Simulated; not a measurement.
EuCd2P2:

```xyz
5
Lattice="4.3397 0.0000 0.0000 -2.1699 3.7583 0.0000 0.0000 0.0000 7.1326" Properties=species:S:1:pos:R:3 pbc="T T T"
Eu    0.0000    0.0000    0.0000
Cd    0.0000    2.5055    4.5535
Cd    2.1699    1.2528    2.5791
P     0.0000    2.5055    1.7620
P     2.1699    1.2528    5.3707
```

The cell is a database's computed one.

Program: an electronic-structure code. Alike in all runs: potentials or basis built-in PAW; cell as given; smearing fermi-dirac 0.05 eV.

Order these runs on this cell by their pressure, lowest first.
A. level r2SCAN; spin collinear, ferromagnetic start; k mesh 7 × 7 × 4; cutoff (eV) 500; points for each segment of the path 14
B. level PBEsol+U; spin collinear, ferromagnetic start; U Eu f U = 3 eV; k mesh 7 × 7 × 4; cutoff (eV) 420; hubbard projectors ortho-atomic (the default); double counting fll (the default)
C. level LDA; spin non-collinear, ferromagnetic start, SOC; k mesh 5 × 5 × 3; cutoff (eV) 420; points for each segment of the path 14
D. level BLYP; spin collinear, ferromagnetic start; k mesh 7 × 7 × 4; cutoff (eV) 420; points for each segment of the path 14

C (-5.1 GPa), B (-2.5 GPa), A (-0.3 GPa), D (4.6 GPa).

Caveats: a cell with one magnetic atom can't hold antiferromagnetic order, which such compounds often take; the PAW data sets come from PBE, with cores solved anew for the run's functional, which leaves a small shift of forces and pressure; the magnetic or orbital state may not be the lowest (some runs); the density of states is complete only up to the lowest level of the last band computed (some runs).

Not every run made on this cell is shown here.

Time and hardware: 4 timed runs behind this (inputs of 5 atoms) took 21 s to 2.1 min of wall time each, on 2 threads of various AMD EPYC and Intel Xeon processors. Among them: BLYP band structure, 21 s; r2SCAN band structure, 78 s; LDA band structure with spin-orbit coupling, 2.1 min. Launch command: `dft run input.yaml --threads 2 --pin off --max-ram 5632MiB --backend cpu --events-out ev --progress --plain --runs-dir out`. This isn't a like-for-like benchmark. The hosts were shared with other jobs. The program was a development build.
